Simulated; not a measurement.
## In2Si2O7: 113In nuclear quadrupole resonance

Cell: a COD entry, ions relaxed with PBE at fixed cell.

```xyz
22
Lattice="0.0000 4.7065 4.7065 4.7065 0.0000 4.7065 4.7065 4.7065 0.0000" Properties=species:S:1:pos:R:3 pbc="T T T"
In    5.8831    5.8831    5.8831
In    5.8831    3.5299    3.5299
In    3.5299    3.5299    5.8831
In    3.5299    5.8831    3.5299
Si    1.1766    1.1766    1.1766
Si    1.1766    3.5299    3.5299
Si    3.5299    3.5299    1.1766
Si    3.5299    1.1766    3.5299
O     7.0597    7.0597    7.0597
O     4.7065    4.7065    4.7065
O     0.5051    2.3532    2.3532
O     4.7065    7.5649    4.7065
O     4.2014    2.3532    2.3532
O     4.7065    1.8481    4.7065
O     2.3532    0.5051    2.3532
O     4.7065    4.7065    7.5649
O     2.3532    4.2014    2.3533
O     4.7065    4.7065    1.8481
O     1.8481    4.7065    4.7065
O     2.3532    2.3532    0.5051
O     7.5649    4.7065    4.7065
O     2.3533    2.3533    4.2014
```

Atoms are numbered from 1 in the order listed; like atoms form one site, named after its first atom.

Computed with an electronic-structure code: DFT, PBE, plane waves and PAW, scalar-relativistic, 420 eV cutoff, Γ-centred 4×4×4 k-points, Fermi–Dirac smearing 0.02 eV.

113In: I = 9/2, Q = 761.0 mb (year-2017 value). Static lattice, zero field.

Q: The simulated lines lie at 10.9, 21.9, 32.8, 43.7 MHz. What are |C_Q|, η and |V_zz| at In?

A: For I = 9/2 and η = 0 the lines are |C_Q|/24 times 1, 2, 3 and 4; η shifts the lowest up most. Here |C_Q| = 262 MHz, η = 0.00 and |V_zz| = 14.26 × 10²¹ V/m². The calculation gives V_zz negative; the lines don't show the sign. The site has 8 O at 2.04–2.37 Å.

An axis of threefold or higher order runs through In, so V_zz lies along it and η is zero.

At this cell the PBE pressure is 10 GPa, so with PBE the cell would grow if it were relaxed. Without spin–orbit coupling (the program notes it for In) the gradients can shift by some per cent, and by up to a factor of two, as the program warns.

The relaxation (4 steps) took 31 s of wall time (30 s of CPU time) and 0.66 GiB at its peak, on 1 thread of Intel Xeon Platinum 8488C (Sapphire Rapids) (x86_64; 4 cores open to the job, memory cap 3.0 GiB, no GPU), a shared host with a load of 0.2 a core.
